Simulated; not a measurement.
SrHI: the effect of functional

Crystal: SrHI.

```xyz
6
Lattice="4.3710 0.0000 0.0000 0.0000 4.3710 0.0000 0.0000 0.0000 8.4500" Properties=species:S:1:pos:R:3 pbc="T T T"
I     2.1855    0.0000    2.5350
I     0.0000    2.1855    5.9150
Sr    2.1855    0.0000    6.7600
Sr    0.0000    2.1855    1.6900
H     2.1855    2.1855    0.0000
H     0.0000    0.0000    0.0000
```

Alike in all runs:

* Program: an electronic-structure code
* Task: band structure
* Potentials or basis: all-electron LAPW, scalar-relativistic
* Cutoff: 140 eV (chosen from the basis error)
* Basis error allowed: 0.002 eV/atom
* k mesh: 6 × 6 × 3
* Occupations: fermi-dirac, width 0.05 eV
* Spin: no spin polarisation

```csv
functional,gap on the mesh (eV),pressure (GPa),largest force (eV/Å)
PBEsol,2.20,-0.6,1.70
LDA,2.15,-1.9,1.66
r2SCAN,?,?,?
```

Q: What does the run with functional r2SCAN give?

A: gap on the mesh 2.72 eV; pressure 1.1 GPa; largest force 1.84 eV/Å.

Caveats: spin-orbit coupling is left out, which moves the levels of the heavy elements; forces of over 1 eV/Å show positions far from the minimum, so gaps and moduli don't describe the material at rest; the mesh misses the band edges, which the band path finds closer together (some runs).

Wall times with 6 atoms in the input: LDA band structure, 6.9 s; PBEsol band structure, 7.3 s; r2SCAN band structure, 8.4 s. They ran on 4 threads of Intel Xeon 6975P-C (Granite Rapids). This isn't a like-for-like benchmark. The hosts were shared, so the times are rough. The program was a development build.
